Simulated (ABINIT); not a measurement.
Runs of ABINIT 10.8.3 (patched build) on HgS. Symmetry: Fm-3m, No. 225, cubic system. The conventional cell has a = 5.582 Å, b = 5.582 Å, c = 5.582 Å, α = 90.00°, β = 90.00°, γ = 90.00°. Around Hg (site symmetry m-3m) lie 6 S at 2.79 Å. S (site symmetry m-3m) is surrounded by 6 Hg at 2.79 Å. Measurements of this composition are mostly on another form, of space group No. 152.

```csv
task,level,potentials or basis,spin,k mesh,cutoff (eV),smearing,fine-grid cutoff,most SCF steps,thinning of the exchange mesh (fockdownsampling),eigensolver (wfoptalg),screening length of exact exchange (1/bohr),other keys,gap on the mesh (eV),pressure (GPa)
band structure,AM05,JTH PAW PBE v2.0,"SOC, no magnetisation",8 × 8 × 8,544,fermi-dirac 0.05 eV,1088.46 eV,-,-,-,-,-,none,-4.8
band structure,revPBE,JTH PAW PBE v2.0,"SOC, no magnetisation",8 × 8 × 8,544,fermi-dirac 0.05 eV,1088.46 eV,-,-,-,-,-,none,0.7
single point,HSE06,SPMS NC PBE v1.0,off,6 × 6 × 6,626,fixed,-,60,2 × 2 × 2,10,0.08,wfoptalg = 10; hyb_range = 0.08; hyb_mixing = 0.15,none,-
band structure,revPBE,JTH PAW PBE v2.0,off,8 × 8 × 8,544,fermi-dirac 0.05 eV,1088.46 eV,-,-,-,-,-,none,(a)
band structure,rPW86PBE,JTH PAW PBE v2.0,"SOC, no magnetisation",8 × 8 × 8,544,fermi-dirac 0.05 eV,1088.46 eV,-,-,-,-,-,none,3.7
```

Alike in all rows: cell as given.

Question: Estimate the missing entries.

Answer: (a) 1.2.

Caveats: the PAW data sets were made with another functional, which shifts forces and pressure a little (some runs); exact exchange is summed on a coarse mesh, which widens gaps by tenths of an eV (some runs); Libxc's HSE differs a little from that of other programs (some runs); the potentials were made for another functional, which shifts forces and pressure (some runs); spin-orbit coupling is left out, which moves the levels of the heavy elements (some runs).

A k mesh can miss the band edges, and rows without SOC leave out spin-orbit coupling on Hg.

A gap of «none» marks a metal or a gap under the smearing width.

The runs don't all hold the same shells in valence.

Wall-clock times with 2 atoms in the input: revPBE band structure, 67 s on one thread; rPW86PBE band structure with spin-orbit coupling, 6.1 min on one thread; revPBE band structure with spin-orbit coupling, 7.9 min on one thread; AM05 band structure with spin-orbit coupling, 8.3 min on one thread; HSE06 single point, 16 min on 4 MPI ranks. They ran on Arm Neoverse V2 or Intel Xeon Platinum 8259CL (Skylake/Cascade Lake). Launch command of the longest: `mpirun --bind-to none -np 4 abinit run.abi > log 2>&1`. Each time covers all that its run computed. The hosts were shared with other jobs.
